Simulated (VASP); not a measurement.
An input for VASP 6.6.1 (SrCoO3):

run.py

```python
from ase.calculators.vasp import Vasp
from ase.dft.dos import DOS
from ase.io import read

atoms = read('POSCAR')
calc = Vasp(
    directory='calc',
    xc='r2scan',
    pp='PBE',
    setups={'base': 'minimal', 'O': '_h'},
    prec='Accurate',
    encut=100,
    ediff=1e-06,
    ismear=-1,
    sigma=0.02,
    lreal=False,
    lasph=True,
    nelm=84,
    algo='Normal',
    isif=2,
    lwave=False,
    lcharg=False,
    magmom=[[0.0, 0.0, 0.0], [2.0, 0.0, 0.0], [0.0, 0.0, 0.0], [0.0, 0.0, 0.0], [0.0, 0.0, 0.0]],
    lorbit=10,
    lsorbit=True,
    gga_compat=False,
    lorbmom=True,
    lmaxmix=4,
    lmixtau=True,
    ivdw=12,
    vdw_s6=1.0,
    vdw_s8=0.78981345,
    vdw_a1=0.49484001,
    vdw_a2=5.73083694,
    kpts=[5, 5, 5],
    gamma=True,
)
atoms.calc = calc

print('energy (eV):', atoms.get_potential_energy())
print('free energy (eV):', atoms.get_potential_energy(force_consistent=True))
print('forces (eV/A):')
print(atoms.get_forces())
print('stress (eV/A^3, Voigt):', atoms.get_stress())
print('Fermi level (eV):', calc.get_fermi_level())
dos = DOS(calc, width=0.05, window=(-10, 10), npts=201)
print('E - E_F (eV), DOS (1/eV)')
for e, g in zip(dos.get_energies(), dos.get_dos()):
    print(f'{e:8.3f} {g:10.4f}')
```

POSCAR

```
SrCoO3
1.0
    3.8487880000      0.0467500000     -0.0269100000
    0.0467500000      3.7855710000      0.0294300000
   -0.0269100000      0.0294300000      3.8537140000
Sr Co O
1 1 3
Direct
    0.0000000000      0.0000000000      0.0000000000
    0.5000000000      0.5000000000      0.5000000000
    0.5000000000      0.0000000000      0.5000000000
    0.0000000000      0.5000000000      0.5000000000
    0.5000000000      0.5000000000      0.0000000000
```

Potentials or basis: VASP PAW PBE potentials, release 64 (Sr_sv, Co, O_h).

Command:

```console
$ python run.py
```

**Question.** How does this run end?

**Answer.** The run stopped without a result. It printed:

Output:

```text
Traceback (most recent call last):
  ...
ValueError: The truth value of an array with more than one element is ambiguous. Use a.any() or a.all()
```

The VASP run behind this (5 atoms in its input) lasted 3 s of wall time on one MPI rank of Intel Xeon Platinum 8559C (Emerald Rapids). The host was shared with other jobs.
